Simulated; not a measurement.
Input for the program (plane-wave DFT, PAW):

```yaml
crystal:
  lattice:
    - [4.2424054975, 0.0, 0.0]
    - [-2.1212027487, 3.6740309339, 0.0]
    - [0.0, 0.0, 3.9756305625]
  atoms:
    - { symbol: Ca, position: [0.0, 0.0, 0.0] }
    - { symbol: Si, position: [0.33333333, 0.66666667, 0.5] }
    - { symbol: Si, position: [0.66666667, 0.33333333, 0.5] }
basis:
  ecutwfc: 420
kpoints:
  mp_grid: { grid: [12, 12, 10] }
hamiltonian:
  xc: pbesol
scf:
  occupations: { method: gaussian, width: 0.1 }
output:
  forces: true
  stress: true
  eigenvalues: true
  write_density: true
  write_potential: true
  elf: true
  volumetric_format: npy
```

Command:
```bash
dft run input.yaml --threads 1 --pin off --max-ram 1331MiB --backend cpu --events-out ev --progress --plain --runs-dir out
```

Theory: DFT PBEsol, scalar-relativistic, plane waves, PAW.

From the run's log, abridged:

```
Pseudopotentials: kind: paw
Pseudopotential: Ca, paw, valence charge 10, recommended cutoff 420 eV (normal)
Pseudopotential: Si, paw, valence charge 4, recommended cutoff 420 eV (normal)
Functional definition: PBEsol
Crystal: 3 atoms, lattice volume = 61.967 Å³
Basis set: ecut = 420 eV, 1183 PW (Γ), exchange–correlation on 60×60×54 points (8 copies of the dense FFT grid, shifted against one another)
Bands: 13, of which v1, the nominal top of the filled ones, is band 9 counted from 1 (8 counted from 0)
Symmetry: 24 space group operations
Space group: P6/mmm (ITA 191), of the structure as read, at distance tolerance 4.0e-5 Å
k-points: 114 of 1440
Initial density: superposition of atomic densities (neutral atoms: chi_scale 0, normalization atom), corrected by the library's trained network
Initial wavefunctions: pseudopotential atomic-orbital guess
Functional: x = pbesol(κ = 0.804, μ = 0.12345679), c = pbesol(β = 0.046)
SCF iter   1: F=—  HF=-3037.710089 eV  |F-HF|=—  |Δ(HF+E_count)|=         —  Δρ=3.71e-3  dr2=2.65e-2  ethr=1.77e-3  ⟨swp⟩=6.4  Hψ=10065  notcnv=0
SCF iter   2: F=—  HF=-3037.704846 eV  |F-HF|=—  |Δ(HF+E_count)|=   5.24e-3  Δρ=2.44e-3  dr2=1.18e-2  ethr=1.47e-4  ⟨swp⟩=1.0  Hψ=2394  notcnv=0
SCF iter   3: F=—  HF=-3037.700941 eV  |F-HF|=—  |Δ(HF+E_count)|=   3.91e-3  Δρ=4.64e-4  dr2=3.21e-4  ethr=6.56e-5  ⟨swp⟩=2.0  Hψ=2048  notcnv=0
SCF iter   4: F=—  HF=-3037.700840 eV  |F-HF|=—  |Δ(HF+E_count)|=   1.01e-4  Δρ=1.57e-4  dr2=1.74e-5  ethr=1.78e-6  ⟨swp⟩=2.3  Hψ=2312  notcnv=0
SCF iter   5: F=—  HF=-3037.700807 eV  |F-HF|=—  |Δ(HF+E_count)|=   3.27e-5  Δρ=5.78e-5  dr2=4.40e-6  ethr=9.64e-8  ⟨swp⟩=2.4  Hψ=2423  notcnv=0
SCF iter   6: F=—  HF=-3037.700806 eV  |F-HF|=—  |Δ(HF+E_count)|=   1.16e-6  Δρ=2.07e-5  dr2=6.38e-7  ethr=2.44e-8  ⟨swp⟩=2.0  Hψ=1713  notcnv=0
SCF iter   7: F=-3037.700806 eV  HF=-3037.700806 eV  |F-HF|=8.84e-10  |Δ(HF+E_count)|=   2.08e-7  Δρ=9.86e-7  dr2=1.22e-9  ethr=5.56e-10  ⟨swp⟩=9.9  Hψ=11670  notcnv=0
SCF 1 converged in 7 iterations: F = -3037.700806 eV  dr2 = 1.22e-9
SCF converged after 7 iterations
Free energy (F): -3037.700806 eV
Harris-Foulkes:  -3037.700806 eV  (|F-HF|=8.84e-10)
Internal energy: -3037.692454 eV  (E = F + TS)
E sigma→0 (E₀):  -3037.696630 eV
Entropy (-TS):   -0.008352 eV (-2.784 meV/atom)
Fermi energy:    7.987409 eV
--- Per-component energies (eV) ---
  E_band       = -111.755786
  E_kinetic    = 358.198755
  E_local      = -785.221764  (includes V_loc(G=0)·N_el)
  E_nonlocal   = 116.003082
  E_hartree    = 266.439157
  E_xc         = -245.513160
  E_vxc        = -264.404383  (∫ρ·V_xc dr)
  E_paw        = -1834.071741  (= ΣΔE_a)
  E_vpaw       = -69.209175  (= ΣTr[D̂ρ^β])
  E_aug_tail   = 0.000006  (compensation charges beyond the density's cutoff)
  E_ewald      = -913.708705
  E_core_change = 0.181916  (= ΣΔE_core)
  E_smearing   = -0.008352  (= −TS)
--- Forces (eV/Å), atoms counted from 1 ---
  atom   1  Ca     0.00000000     0.00000000     0.00000000
  atom   2  Si     0.00000000     0.00000000     0.00000000
  atom   3  Si     0.00000000     0.00000000     0.00000000
--- Stress (GPa, compression-positive) ---
       -5.526012       0.000000       0.000000
        0.000000      -5.526012       0.000000
        0.000000       0.000000       1.428525
  P = ⅓ Tr σ = -3.2078 GPa (-32.078 kbar)
--- Band table (eV; the first three rows and the last of 114) ---
  k-point 0: bands = ["-32.4090", "-13.5594", "-13.5143", "-13.5143", "-3.1376", "5.3385", "5.3385", "6.4983", "6.5923", "8.3538", "9.2402", "9.2402", "11.9012"]
  k-point 1: bands = ["-32.4085", "-13.5698", "-13.5133", "-13.5133", "-3.0743", "5.3888", "5.3888", "5.9215", "6.5593", "8.9925", "9.0598", "9.0598", "12.2050"]
  k-point 2: bands = ["-32.4073", "-13.5966", "-13.5108", "-13.5108", "-2.8990", "4.8609", "5.5302", "5.5302", "6.7326", "8.6927", "8.6927", "9.9948", "11.6881"]
  k-point 113: bands = ["-32.4000", "-13.6376", "-13.5479", "-13.5479", "-0.0613", "-0.0613", "3.5907", "5.7203", "5.7203", "9.9210", "10.9292", "10.9292", "12.4193"]
```

The calculation finished and met its thresholds.

The PBEsol single point behind this (3 atoms in its input) took 15 s of wall time on one thread (processor not recorded). The program was a development build.
